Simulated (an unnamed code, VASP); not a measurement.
**One calculation of Mg3Sb2, two programs**

```
CELL_PARAMETERS angstrom
4.58200 0.00000 0.00000
-2.29100 3.96813 0.00000
0.00000 0.00000 7.24400
ATOMIC_POSITIONS crystal
Sb 0.66667 0.33333 0.76500
Sb 0.33333 0.66667 0.23500
Mg 0.00000 0.00000 0.00000
Mg 0.66667 0.33333 0.37000
Mg 0.33333 0.66667 0.63000
```

Alike in both runs: task relaxation of cell and atoms; functional PBEsol; k mesh 7 × 7 × 4; occupations fermi-dirac, width 0.05 eV; no spin polarisation.

|  | VASP | unnamed code |
| --- | --- | --- |
| version | VASP 6.6.1 | unnamed code |
| potentials or method | VASP PAW PBE potentials, release 64 (Sb, Mg) | unnamed-code PAW |
| plane-wave cutoff (eV) | 600 | 420 |
| valence electrons in the cell | 16 | 60 |

```csv
,VASP,unnamed code,unnamed code less VASP
"gap on the k mesh at the Fermi level, each at its own relaxed structure (eV)",0.17,0.20,+0.027
relaxed volume (Å³/atom),25.82,25.78,-0.039
relaxed cell length with the largest relative difference (Å),4.557,4.554,-0.0031
energy change over the relaxation (meV/atom),-9,-9,+0.3
```

The two sets of potentials don't hold the same shells in valence.

Caveats: spin-orbit coupling is left out, which moves the levels of the heavy elements; the PAW data sets were made with another functional, which shifts forces and pressure a little (VASP); an odd mesh through Γ misses points on the zone boundary, where band edges often lie (VASP); odd divisions of the mesh miss points on the zone boundary, where band edges often lie, so the gap on the mesh can be too wide (unnamed code); the plane-wave basis is chosen anew once the cell has moved, so the energies of steps on either side of that aren't comparable (unnamed code); the PAW data sets come from PBE, with cores solved anew for the run's functional, which leaves a small shift of forces and pressure (unnamed code). Expect the measured gap to be larger: semilocal functionals such as PBEsol lack the derivative discontinuity.

Cost of the runs:

|  | VASP | unnamed code |
| --- | --- | --- |
| wall time | not given | 34 s |
| run on | 1 core | 2 threads |
| processor | AMD EPYC 7R13 (Zen 3) | Intel Xeon at 2.5 GHz (Skylake/Cascade Lake) |
| launch command | `mpirun -np 1 vasp_std > vasp.out` | `dft run input.yaml --threads 2 --pin off --max-ram 5632MiB --backend cpu --events-out ev --progress --plain --runs-dir out` |

Each run was timed once on a shared host, so it is rough. The unnamed code's time covers its whole relaxation, of 5 steps. The unnamed code was a development build. These times show the scale of the cost.
